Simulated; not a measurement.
# TaS2 (P-3m1): a series of runs, part 2 of 2

The steps go on from the part before.

### Step 4. Single point, RPBE, 17.85 Å³/atom (volume scaled by 0.94)

input.yaml reads:

```yaml
crystal:
  lattice:
    - [3.2816134642, 0.0, 0.0]
    - [-1.6408067321, 2.8419606254, 0.0]
    - [0.0, 0.0, 5.7403745971]
  atoms:
    - { symbol: Ta, position: [0.0, 0.0, 0.0] }
    - { symbol: S, position: [0.6666666667, 0.3333333333, 0.75] }
    - { symbol: S, position: [0.3333333333, 0.6666666667, 0.25] }
hamiltonian:
  xc: rpbe
  pseudopotentials: { kind: paw }
kpoints:
  mp_grid: { grid: [9, 9, 5] }
scf:
  occupations: { method: fermi_dirac, width: 0.05 }
output:
  forces: true
  stress: true
  eigenvalues: true
```

On the command line:

```sh
dft run input.yaml --threads 2 --pin off --max-ram 5120MiB --backend cpu --events-out ev --progress --plain --runs-dir out
```

Run time: 0.98 s. Hardware: 2 threads of Intel Xeon Platinum 8488C (Sapphire Rapids), shared host; peak memory 0.41 GiB.

It converged, with:

```
Free energy            : -11758.3478 eV
Pressure               : 23.3 GPa
Largest force          : 2.499 eV/Å
Band gap on the k mesh : none (metal or under the smearing width)
```

Caveat: this functional lacks dispersion, which binds the layers, so the pressure and a relaxed spacing across them are unreliable; the PAW data sets come from PBE, with cores solved anew for the run's functional, which leaves a small shift of forces and pressure; forces of over 1 eV/Å show positions far from the minimum, so gaps and moduli don't describe the material at rest.

### Step 5. Single point, RPBE, 18.23 Å³/atom (volume scaled by 0.96)

input.yaml: that of step 4 with these lines changed.

```diff
@@ -2,5 +2,5 @@
   lattice:
-    - [3.2816134642, 0.0, 0.0]
-    - [-1.6408067321, 2.8419606254, 0.0]
-    - [0.0, 0.0, 5.7403745971]
+    - [3.3047241796, 0.0, 0.0]
+    - [-1.6523620898, 2.8619750921, 0.0]
+    - [0.0, 0.0, 5.7808011022]
   atoms:
```

On the command line:

```sh
dft run input.yaml --threads 2 --pin off --max-ram 5120MiB --backend cpu --events-out ev --progress --plain --runs-dir out
```

Run time: 0.96 s. Hardware: 2 threads of Intel Xeon Platinum 8488C (Sapphire Rapids), shared host; peak memory 0.4 GiB.

The run converged. Its results:

| Quantity | Value |
| --- | --- |
| Free energy | -11758.4982 eV |
| Pressure | 19.1 GPa |
| Largest force | 2.077 eV/Å |
| Band gap on the k mesh | none (metal or under the smearing width) |

Caveat: this functional lacks dispersion, which binds the layers, so the pressure and a relaxed spacing across them are unreliable; the PAW data sets come from PBE, with cores solved anew for the run's functional, which leaves a small shift of forces and pressure; forces of over 1 eV/Å show positions far from the minimum, so gaps and moduli don't describe the material at rest.

### Step 6. Single point, RPBE, 18.60 Å³/atom (volume scaled by 0.98)

input.yaml: that of step 5 with these lines changed.

```diff
@@ -2,5 +2,5 @@
   lattice:
-    - [3.3047241796, 0.0, 0.0]
-    - [-1.6523620898, 2.8619750921, 0.0]
-    - [0.0, 0.0, 5.7808011022]
+    - [3.3275161011, 0.0, 0.0]
+    - [-1.6637580505, 2.8817134751, 0.0]
+    - [0.0, 0.0, 5.8206699559]
   atoms:
```

Potentials or basis: built-in PAW.

On the command line:

```sh
dft run input.yaml --threads 2 --pin off --max-ram 5120MiB --backend cpu --events-out ev --progress --plain --runs-dir out
```

Wall time 0.96 s (2 threads of Intel Xeon Platinum 8488C (Sapphire Rapids), shared host); peak memory 0.41 GiB.

It converged, with:

```
Free energy            : -11758.6204 eV
Pressure               : 15.3 GPa
Largest force          : 1.684 eV/Å
Band gap on the k mesh : none (metal or under the smearing width)
```

Caveat: this functional lacks dispersion, which binds the layers, so the pressure and a relaxed spacing across them are unreliable; the PAW data sets come from PBE, with cores solved anew for the run's functional, which leaves a small shift of forces and pressure; forces of over 1 eV/Å show positions far from the minimum, so gaps and moduli don't describe the material at rest.

### Step 7. Single point, RPBE, 18.98 Å³/atom

input.yaml: that of step 6 with these lines changed.

```diff
@@ -2,5 +2,5 @@
   lattice:
-    - [3.3275161011, 0.0, 0.0]
-    - [-1.6637580505, 2.8817134751, 0.0]
-    - [0.0, 0.0, 5.8206699559]
+    - [3.35, 0.0, 0.0]
+    - [-1.675, 2.9011851027, 0.0]
+    - [0.0, 0.0, 5.86]
   atoms:
```

On the command line:

```sh
dft run input.yaml --threads 2 --pin off --max-ram 5120MiB --backend cpu --events-out ev --progress --plain --runs-dir out
```

Wall time 0.96 s (2 threads of Intel Xeon Platinum 8488C (Sapphire Rapids), shared host); peak memory 0.41 GiB.

The run converged. Its results:

- Free energy: -11758.7171 eV
- Pressure: 11.9 GPa
- Largest force: 1.318 eV/Å
- Band gap on the k mesh: none (metal or under the smearing width)

Caveat: this functional lacks dispersion, which binds the layers, so the pressure and a relaxed spacing across them are unreliable; the PAW data sets come from PBE, with cores solved anew for the run's functional, which leaves a small shift of forces and pressure; forces of over 1 eV/Å show positions far from the minimum, so gaps and moduli don't describe the material at rest.

### Step 8. Single point, RPBE, 19.36 Å³/atom (volume scaled by 1.02)

input.yaml: that of step 7 with these lines changed.

```diff
@@ -2,5 +2,5 @@
   lattice:
-    - [3.35, 0.0, 0.0]
-    - [-1.675, 2.9011851027, 0.0]
-    - [0.0, 0.0, 5.86]
+    - [3.372186077, 0.0, 0.0]
+    - [-1.6860930385, 2.920398809, 0.0]
+    - [0.0, 0.0, 5.898809078]
   atoms:
```

On the command line:

```sh
dft run input.yaml --threads 2 --pin off --max-ram 5120MiB --backend cpu --events-out ev --progress --plain --runs-dir out
```

It took 0.98 s on 2 threads of Intel Xeon Platinum 8488C (Sapphire Rapids), shared host; peak memory 0.41 GiB.

It converged, with:

| Quantity | Value |
| --- | --- |
| Free energy | -11758.7906 eV |
| Pressure | 8.8 GPa |
| Largest force | 0.977 eV/Å |
| Band gap on the k mesh | none (metal or under the smearing width) |

Caveat: this functional lacks dispersion, which binds the layers, so the pressure and a relaxed spacing across them are unreliable; the PAW data sets come from PBE, with cores solved anew for the run's functional, which leaves a small shift of forces and pressure.

### Step 9. Single point, RPBE, 19.74 Å³/atom (volume scaled by 1.04)

input.yaml: that of step 8 with these lines changed.

```diff
@@ -2,5 +2,5 @@
   lattice:
-    - [3.372186077, 0.0, 0.0]
-    - [-1.6860930385, 2.920398809, 0.0]
-    - [0.0, 0.0, 5.898809078]
+    - [3.3940840028, 0.0, 0.0]
+    - [-1.6970420014, 2.939362969, 0.0]
+    - [0.0, 0.0, 5.9371141064]
   atoms:
```

Potentials or basis: built-in PAW.

On the command line:

```sh
dft run input.yaml --threads 2 --pin off --max-ram 5120MiB --backend cpu --events-out ev --progress --plain --runs-dir out
```

Wall time 1 s (2 threads of Intel Xeon Platinum 8488C (Sapphire Rapids), shared host); peak memory 0.41 GiB.

It converged, with:

| Quantity | Value |
| --- | --- |
| Free energy | -11758.8430 eV |
| Pressure | 6.0 GPa |
| Largest force | 0.658 eV/Å |
| Band gap on the k mesh | none (metal or under the smearing width) |

Caveat: this functional lacks dispersion, which binds the layers, so the pressure and a relaxed spacing across them are unreliable; the PAW data sets come from PBE, with cores solved anew for the run's functional, which leaves a small shift of forces and pressure.

### Step 10. Single point, RPBE, 20.12 Å³/atom (volume scaled by 1.06)

input.yaml: that of step 9 with these lines changed.

```diff
@@ -2,5 +2,5 @@
   lattice:
-    - [3.3940840028, 0.0, 0.0]
-    - [-1.6970420014, 2.939362969, 0.0]
-    - [0.0, 0.0, 5.9371141064]
+    - [3.4157029551, 0.0, 0.0]
+    - [-1.7078514776, 2.9580855309, 0.0]
+    - [0.0, 0.0, 5.9749311394]
   atoms:
```

On the command line:

```sh
dft run input.yaml --threads 2 --pin off --max-ram 5120MiB --backend cpu --events-out ev --progress --plain --runs-dir out
```

It took 0.99 s on 2 threads of Intel Xeon Platinum 8488C (Sapphire Rapids), shared host; peak memory 0.4 GiB.

It converged, with:

```
Free energy            : -11758.8764 eV
Pressure               : 3.4 GPa
Largest force          : 0.361 eV/Å
Band gap on the k mesh : none (metal or under the smearing width)
```

Caveat: this functional lacks dispersion, which binds the layers, so the pressure and a relaxed spacing across them are unreliable; the PAW data sets come from PBE, with cores solved anew for the run's functional, which leaves a small shift of forces and pressure.

### Step 11. Equation of state, RPBE

This step only gathers the single runs of the series.

What came out:

* Equilibrium volume: 20.69 Å³/atom (rough: see the caveat)
* Bulk modulus at fixed shape and positions: 116 GPa (rough)

Energy against volume, from the lowest point:
```csv
volume (Å³/atom),energy (meV/atom)
17.845,176.19
18.225,126.07
18.605,85.33
18.984,53.10
19.364,28.59
19.744,11.11
20.123,0.00
```

Caveat: the potentials were made for another functional, which shifts forces and pressure; the minimum lies near or beyond the end of the volumes run; the cell was scaled at fixed shape and fractional positions, which overstates the stiffness of a crystal with free parameters, most of all of layers and chains; this functional lacks dispersion, which binds the layers, so the pressure and a relaxed spacing across them are unreliable. The run has no spin-orbit coupling, so splittings on Ta are missing.

### Step 12. The runs side by side

| task | level | U | points for each segment of the path | hubbard projectors | double counting | gap on the mesh (eV) | pressure (GPa) | largest force (eV/Å) |
| --- | --- | --- | --- | --- | --- | --- | --- | --- |
| band structure | LDA+U | Ta d U = 6 eV | 14 | ortho-atomic (the default) | fll (the default) | none | 4.7 | 0.90 |
| band structure | PBEsol | - | 14 | - | - | none | 4.4 | 0.99 |
| equation of state | RPBE | - | - | - | - | - | - | - |

Alike in all rows: potentials or basis built-in PAW; no spin polarisation; cell as given; k mesh 9 × 9 × 5; cutoff (eV) 420; smearing fermi-dirac 0.05 eV.

Caveats: spin-orbit coupling is left out, which moves the levels of the heavy elements (some runs); the PAW data sets come from PBE, with cores solved anew for the run's functional, which leaves a small shift of forces and pressure (some runs); this functional lacks dispersion, which binds the layers, so the pressure and a relaxed spacing across them are unreliable (some runs); U without spin polarisation on a metal has little footing (some runs); the potentials were made for another functional, which shifts forces and pressure (some runs); the minimum lies near or beyond the end of the volumes run (some runs); the cell was scaled at fixed shape and fractional positions, which overstates the stiffness of a crystal with free parameters, most of all of layers and chains (some runs).

Total energies depend on the potentials used, so only differences within one code and one set of settings carry meaning.
